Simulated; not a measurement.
# TlF: two-dimensional strain map

All numbers below come from DFT LDA, scalar-relativistic, plane waves, PAW. Settings: plane waves to 420 eV, k-mesh 10×10×10 (Γ-centred), Gaussian smearing 0.05 eV. Spin–orbit coupling is left out, which can shift energies with elements as heavy as these. No spin polarisation. Energies are free energies at this smearing, counted from the undisturbed cell; pressure is positive in compression.

The undisturbed cell (as given, not relaxed at this level; it stands at -2.2 GPa, and it needn't be the usual structure):

```yaml
crystal:
  lattice:
    - [-1.88550, 1.88550, 3.05750]
    - [1.88550, -1.88550, 3.05750]
    - [1.88550, 1.88550, -3.05750]
  atoms:
    - { symbol: Tl, position: [0.00000, 0.00000, 0.00000] }
    - { symbol: F, position: [0.50000, 0.50000, 0.00000] }
```

The cell is strained by p along both x and y and by q along z, fractional coordinates fixed. Points are written (p, q).

p was sampled at -0.080, -0.040, 0.000, 0.040, 0.080 and q at -0.080, -0.040, 0.000, 0.040, 0.080.

Q: Where on the computed points is the energy highest, and how high?

A: At (0.080, 0.080): 171.9 meV/atom.

Q: Away from (0, 0), which computed point is lowest?

A: (0.000, -0.080): -37.8 meV/atom.

The map, in meV/atom:

```csv
p \ q,-0.080,-0.040,0.000,0.040,0.080
-0.080,125.0,118.1,121.2,129.9,141.0
-0.040,-0.2,4.7,17.6,34.0,51.3
0.000,-37.8,-21.9,0.0,23.8,47.2
0.040,-21.8,4.2,34.6,65.5,94.7
0.080,25.5,60.9,99.4,137.0,171.9
```

Time and hardware: 25 of the runs behind this (LDA single point; inputs of 2 atoms) took 2 to 3.7 s of wall time each (median 2.6 s), on one thread of Arm Neoverse V2 (where recorded). Launch command of the longest: `dft run input.yaml --threads 1 --pin off --max-ram 2560MiB --backend cpu --events-out ev --progress --plain --runs-dir out`. Some hosts were shared with other jobs. The program was a development build.
